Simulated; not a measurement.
## Nb3Si: the effect of functional

The system is Nb3Si.

```
Nb Si
1.0
     4.16297    0.00000    0.00000
     0.00000    4.16297    0.00000
     0.00000    0.00000    4.16297
Nb Si
3 1
Direct
  0.50000 0.50000 0.00000
  0.50000 0.00000 0.50000
  0.00000 0.50000 0.50000
  0.00000 0.00000 0.00000
```

The cell isn't the ideal one: volume scaled by 0.96.

Alike in all runs:

* Program: an electronic-structure code
* Task: single point
* Potentials or basis: built-in PAW
* Cutoff: 420 eV (not typed: the program's choice for these potentials)
* k mesh: 6 × 6 × 6
* Occupations: fermi-dirac, width 0.05 eV
* Spin: no spin polarisation

Task: One run gave: pressure -10.4 GPa. Which functional did it use?
A. PBEsol
B. LDA
C. PBE

Result: C.

```csv
functional,pressure (GPa)
LDA,-18.4
PBE,-10.4
PBEsol,-15.3
```

Caveats: the PAW data sets come from PBE, with cores solved anew for the run's functional, which leaves a small shift of forces and pressure (some runs).

Wall times with 4 atoms in the input: PBE single point, 1.6 s; PBEsol single point, 1.8 s; LDA single point, 2.4 s. They ran on one thread of Intel Xeon at 2.3 GHz. The times give a sense of scale, and aren't a controlled comparison. The hosts were shared with other jobs. The program was a development build.
